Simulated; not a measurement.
# Ti₃C₂: random displacements

Theory: DFT r2SCAN, scalar-relativistic, plane waves, PAW. The runs took a 500 eV cutoff, a Γ-centred 12×12×4 mesh and Gaussian smearing (0.15 eV). No spin polarisation. Energies are free energies at this smearing, counted from the undisturbed cell; pressure is positive in compression.

Zero of the scan (relaxed at this level; it needn't be the usual structure):

```
CELL_PARAMETERS angstrom
3.06405 0.00000 0.00000
-1.53202 2.65354 0.00000
0.00000 0.00000 15.11852
ATOMIC_POSITIONS crystal
Ti 0.33333 0.66667 0.84420
Ti 0.66667 0.33333 0.34420
Ti 0.66667 0.33333 0.15580
Ti 0.33333 0.66667 0.65580
Ti 0.00000 0.00000 0.00000
Ti 0.00000 0.00000 0.50000
C 0.66667 0.33333 0.91416
C 0.33333 0.66667 0.41416
C 0.66667 0.33333 0.58584
C 0.33333 0.66667 0.08584
```

The atoms are displaced (Å, in the unstrained cell):

| atom | ux | uy | uz |
| --- | --- | --- | --- |
| Ti1 | 0.039 | 0.185 | 0.103 |
| Ti2 | -0.222 | -0.252 | -0.058 |
| Ti3 | -0.081 | 0.109 | -0.008 |
| Ti4 | -0.199 | 0.100 | 0.070 |
| Ti5 | 0.011 | -0.282 | 0.103 |
| Ti6 | -0.011 | -0.111 | 0.185 |
| C7 | -0.094 | 0.120 | 0.168 |
| C8 | 0.262 | 0.207 | -0.054 |
| C9 | 0.177 | -0.175 | -0.145 |
| C10 | 0.118 | 0.099 | -0.363 |

Strain (Voigt, engineering shear): (0.0220, -0.0780, -0.0273, -0.0982, 0.0523, 0.0068).

(1) What are the energy change, the stress and the forces?

## Answers

(1) ΔE = 975.9 meV/atom; stress (xx, yy, zz, yz, xz, xy; compression positive) (26.12, 60.24, 52.95, 18.84, -6.17, -6.50) GPa.
| atom | Fx (eV/Å) | Fy | Fz |
| --- | --- | --- | --- |
| Ti1 | 0.01 | -3.60 | -2.82 |
| Ti2 | 1.70 | 1.13 | -4.71 |
| Ti3 | 0.44 | 0.87 | 0.77 |
| Ti4 | 1.81 | -0.82 | 2.31 |
| Ti5 | 3.96 | 11.76 | 1.78 |
| Ti6 | 4.88 | -1.62 | -3.98 |
| C7 | 0.67 | -5.17 | -7.37 |
| C8 | -2.42 | -2.60 | 2.95 |
| C9 | -6.00 | 3.74 | 3.58 |
| C10 | -5.04 | -3.69 | 7.49 |

Cost: 1 run of about 3 core-minutes, on Intel Xeon 6975P-C (Granite Rapids) (shared hosts).